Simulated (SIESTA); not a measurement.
Runs of SIESTA 5.4.2 on NbW. The structure is orthorhombic, space group Cmmm (No. 65). The conventional cell has a = 3.235 Å, b = 4.547 Å, c = 4.598 Å, α = 90.00°, β = 90.00°, γ = 90.00°. Around W (site symmetry mmm) lie 4 W at 2.79 Å and 4 Nb at 2.81 Å. Around Nb (site symmetry mmm) lie 4 Nb at 2.79 Å and 4 W at 2.81 Å. The cell comes from a database or a generator and needn't be the stable form of this composition.

```tsv
task	level	potentials or basis	gap on the mesh (eV)	pressure (GPa)	V0 of scaled cells (Å³/atom)	B0 (GPa)
band structure	LDA	PseudoDojo 0.4 standard (LDA files), DZP (energy shift 0.003 Ry; two zetas on semicore shells)	none	(b)	-	-
equation of state	LDA	PseudoDojo 0.4 standard (LDA files), DZP (energy shift 0.003 Ry; two zetas on semicore shells)	-	-	16.30	269
equation of state	PBEsol	PseudoDojo 0.4 standard (PBEsol files), DZP (energy shift 0.003 Ry; two zetas on semicore shells)	-	-	16.63	257
band structure	PBEsol	PseudoDojo 0.4 standard (PBEsol files), DZP (energy shift 0.003 Ry; two zetas on semicore shells)	none	(a)	-	-
```

Alike in all rows: no spin polarisation; cell as given; k mesh 10 × 10 × 6; smearing fermi-dirac 0.05 eV; grid cutoff 800 Ry; energy shift 0.003 Ry.

Problem. Fill in the values left out.

Solution. (a) -4.1; (b) -9.1.

Caveats: short orbitals over semicore shells can move pressures by several GPa; the basis of atomic orbitals isn't converged, which shifts pressures, moduli and gaps; the cell was scaled at fixed shape and fractional positions, which overstates the stiffness of a crystal with free parameters, most of all of layers and chains (some runs).

A k mesh can miss the band edges, and the runs leave out spin-orbit coupling on Nb, W.

A gap of «none» marks a metal or a gap under the smearing width.

Not every run made on this cell is shown here.

Wall-clock times with 2 atoms in the input: LDA band structure, 79 s; PBEsol band structure, 1.7 min; LDA equation of state, 10 min; PBEsol equation of state, 12 min. They ran on one thread of Arm Neoverse V1 or Arm Neoverse V2. The times give a sense of scale, and aren't a controlled comparison. The hosts were shared, so the times are rough.
